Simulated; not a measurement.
Input and command of a plane-wave DFT calculation:

```yaml
crystal:
  lattice:
    - [1.5816962839, -5.5984783355, 0.0]
    - [1.5816962839, 5.5984783355, 0.0]
    - [0.0, 0.0, 4.99442287]
  atoms:
    - { symbol: Mo, position: [0.90647496, 0.09352504, 0.49906604] }
    - { symbol: Mo, position: [0.5691203, 0.4308797, 0.38022744] }
    - { symbol: P, position: [0.09352504, 0.90647496, 0.99906604] }
    - { symbol: P, position: [0.4308797, 0.5691203, 0.88022744] }
    - { symbol: P, position: [0.29964667, 0.70035333, 0.19570753] }
    - { symbol: P, position: [0.70035333, 0.29964667, 0.69570753] }
basis:
  ecutwfc: 420
kpoints:
  mp_grid: { grid: [12, 12, 8] }
hamiltonian:
  xc: pbe
scf:
  occupations: { method: gaussian, width: 0.1 }
  max_iter: 66
output:
  forces: true
  stress: true
  eigenvalues: true
```

```bash
dft run input.yaml --threads 1 --pin off --max-ram 2560MiB --backend cpu --events-out ev --progress --plain --runs-dir out
```

Processor: Intel(R) Xeon(R) Processor @ 2.70GHz, 1 thread, on a host shared with other jobs.

Task: How long does it run, and how much memory does it take?

Result: About 62 s on 1 thread of Intel(R) Xeon(R) Processor @ 2.70GHz (shared host), peak memory 0.86 GiB. It solves 30 bands at 320 k points (the mesh reduced by the symmetry that the task leaves, which can be less than the crystal's) with about 1743 plane waves, in 6 SCF iterations.
